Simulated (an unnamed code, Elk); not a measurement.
# In: Kohn–Sham core eigenvalues

```
CELL_PARAMETERS angstrom
1.66964 0.96397 8.20746
-1.66964 0.96397 8.20746
0.00000 -1.92793 8.20746
ATOMIC_POSITIONS crystal
In 0.00000 0.00000 0.00000
In 0.77801 0.77801 0.77801
In 0.22199 0.22199 0.22199
```

Atom numbers follow the list: In1, In2, In3.

The conventional cell has a = 3.339 Å, b = 3.339 Å, c = 24.622 Å, α = 90.00°, β = 90.00°, γ = 120.00°. Around In (atom 1) lie 12 In at 3.34 to 3.35 Å. In (atom 2) has 12 In at 3.34 to 3.35 Å as nearest neighbours.

The cell is the one relaxed in the Materials Project (mp-1184502), not relaxed further here; entries there can be hypothetical.

The calculation used DFT, PBE, all-electron APW+lo, Dirac cores, scalar-relativistic bands (Elk 11.2.3 with local patches).

Settings: a Γ-centred 11×11×11 k mesh, Fermi–Dirac smearing of 0.0272 eV, R·Kmax = 8 on the mean sphere radius, lmax = 10, no spin polarisation; the unnamed code's LAPW agrees with Elk's plain run of this crystal in finding no gap (where the two part, Elk's levels and gaps are left out).

Levels are Kohn–Sham eigenvalues in eV below the Fermi level. Cores are solved by the Dirac equation on point nuclei, without Breit or QED terms; the bands are scalar-relativistic. These are initial-state values: measured binding energies are usually larger (except deep s levels of the heaviest atoms), while splittings and shifts carry over better.

In2 (sphere radius 2.60 bohr, 47.30 e inside): 1s 27733.3, 2s 4148.0, 2p1/2 3867.9, 2p3/2 3657.0, 3s 783.89, 3p1/2 670.88, 3p3/2 632.78, 3d3/2 432.96, 3d5/2 425.16, 4s 115.47

List the core levels of In1.

1s 27733.3, 2s 4148.0, 2p1/2 3867.9, 2p3/2 3657.0, 3s 783.90, 3p1/2 670.88, 3p3/2 632.79, 3d3/2 432.97, 3d5/2 425.17, 4s 115.48.

What are the spin–orbit splittings of the core shells of In2?

2p 210.9 eV, 3p 38.1 eV, 3d 7.8 eV.

Shifts from these values (positive: deeper below the Fermi level) under changes of the run:

```
               change  In1 1s (eV)  In1 4s (eV)  In2 1s (eV)  In2 4s (eV)
volume scaled by 0.96        +0.03        +0.04        +0.02        +0.03
volume scaled by 0.99        +0.01        +0.01        +0.01        +0.01
volume scaled by 1.02        -0.01        -0.02        -0.01        -0.02
volume scaled by 1.06        -0.03        -0.04        -0.03        -0.04
volume scaled by 0.94        +0.04        +0.06        +0.03        +0.05
volume scaled by 0.98        +0.01        +0.02        +0.01        +0.02
volume scaled by 1.01        -0.01        -0.01        -0.01        -0.01
volume scaled by 1.04        -0.02        -0.03        -0.02        -0.03
```

Wall times with 3 atoms in the input: unnamed code, 2.3 min, on one thread. The times give a sense of scale. The hosts were shared, so the times are rough. The unnamed code was a development build.
